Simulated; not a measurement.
# RbAu: properties at the relaxed cell

An exercise on one series of results from a longer session: the logs are not shown, and one member is left open.

Method: DFT PBE, scalar-relativistic, plane waves, PAW.

1 further run of the same task is left out (set aside as unsound or not needed).

**The system as given**

The structure is cubic, space group Pm-3m (No. 221). Conventional cell: a = 4.195 Å, b = 4.195 Å, c = 4.195 Å, α = 90.00°, β = 90.00°, γ = 90.00°. Around Rb (site symmetry m-3m) lie 8 Au at 3.63 Å. Au (site symmetry m-3m) has 8 Rb at 3.63 Å as nearest neighbours.

Structure file:

```
CELL_PARAMETERS angstrom
4.19523 0.00000 0.00000
0.00000 4.19523 0.00000
0.00000 0.00000 4.19523
ATOMIC_POSITIONS crystal
Rb 0.50000 0.50000 0.50000
Au 0.00000 0.00000 0.00000
```

This cell was relaxed beforehand with the same method: volume 36.92 Å³/atom, gap on the mesh 0.41 eV.

Set-up of the first run:

Input file input.yaml:

```yaml
crystal:
  lattice:
    - [4.1952338562, 0.0, 0.0]
    - [0.0, 4.1952338562, 0.0]
    - [0.0, 0.0, 4.1952338562]
  atoms:
    - { symbol: Rb, position: [0.5, 0.5, 0.5] }
    - { symbol: Au, position: [0.0, 0.0, 0.0] }
basis:
  ecutwfc: 420
kpoints:
  mp_grid: { grid: [10, 10, 10] }
  band_path:
    path:
      - [[0.0, 0.0, 0.0], [0.0, 0.5, 0.0], [0.5, 0.5, 0.0], [0.0, 0.0, 0.0], [0.5, 0.5, 0.5], [0.0, 0.5, 0.0]]
      - [[0.5, 0.5, 0.5], [0.5, 0.5, 0.0]]
    npoints: 14
hamiltonian:
  xc: pbe
scf:
  occupations: { method: gaussian, width: 0.01 }
  n_extra_bands: 6
output:
  forces: true
  stress: true
  eigenvalues: true
  populations: true
  dos: { projected: true, de: 0.02, nscf_kmesh: { grid: [15, 15, 15] } }
  bader: true
  write_density: true
  write_potential: true
  elf: true
  volumetric_format: npy
```

Launch:

```bash
$ dft run input.yaml --threads 1 --pin off --max-ram 2560MiB --backend cpu --events-out ev --progress --plain --runs-dir out
```

Steps of the session up to this table: Electronic structure at the relaxed geometry; Relaxing with PBEsol; The cell under LDA; The cell under PBE+D3(BJ).

One of the session's tables, all rows but one given; the rest of the session is left out.

It belongs to the step «One structure, several functionals». 

```
functional  a (Å)  b (Å)  c (Å)  volume (Å³/atom)  gap on the mesh (eV)
       PBE  4.195  4.195  4.195             36.92                  0.41
    PBEsol  4.024  4.024  4.024             32.58                  0.00
       LDA  3.902  3.902  3.902             29.71                  0.00
PBE+D3(BJ)      ?      ?      ?                 ?                     ?
```

**Question.** Estimate the row for PBE+D3(BJ).

The run gave: a (Å): 4.066; b (Å): 4.066; c (Å): 4.066; volume (Å³/atom): 33.60; gap on the mesh (eV): 0.16. In the column «a (Å)» it lies between PBEsol (4.024) and PBE (4.195).

Wall times with 2 atoms in the input, where recorded: PBE+D3(BJ) cell relaxation, 16 s; LDA cell relaxation, 19 s; PBEsol cell relaxation, 21 s; PBE single point, 21 s; PBE cell relaxation, 24 s. They ran on one thread of AMD EPYC 7R13 (Zen 3) or Arm Neoverse V1. This isn't a like-for-like benchmark. The hosts were shared, and the program was a development build.
